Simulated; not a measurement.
Space group Cmmm (No. 65). a = 3.601 Å, b = 4.143 Å, c = 3.789 Å, α = 90.00°, β = 90.00°, γ = 90.00°
| atom | site | symmetry | x | y | z |
| --- | --- | --- | --- | --- | --- |
| Ti | 2b | mmm | 0.0000 | 0.5000 | 0.0000 |
| Si | 2d | mmm | 0.0000 | 0.0000 | 0.5000 |

Equation of state of this TiSi structure (not necessarily the ground state), with shape and atoms relaxed at each volume where symmetry leaves them free. It has no gap at any of these volumes. Theory: DFT PBEsol, scalar-relativistic, plane waves, PAW.

Settings: cutoff 420 eV, Γ-centred mesh 10×6×10 on the computed 8-atom cell, Gaussian smearing of 0.10 eV; no spin polarisation.

| V (Å³/atom) | E − E(largest V) (meV/atom) | P (GPa) |
| --- | --- | --- |
| 12.436 | 58.10 | 23.32 |
| 12.860 | 6.45 | 15.95 |
| 13.284 | -27.36 | 9.83 |
| 13.708 | -46.01 | 4.48 |
| 14.132 | -51.63 | 0.00 |
| 14.556 | -46.48 | -3.83 |
| 14.980 | -31.81 | -7.13 |
| 15.545 | 0.00 | -10.73 |

Problem. Fit a third-order Birch–Murnaghan equation to E(V).

Solution. V0 = 14.13 Å³/atom, B0 = 138 GPa, B0' = 4.3.

Run times: 7 of the runs behind this (PBEsol fixed-volume relaxation; inputs of 8 atoms) took 42 to 63 s of wall time each (median 52 s), on 2 threads of Intel Xeon 6975P-C (Granite Rapids). The hosts were shared, and the program was a development build.
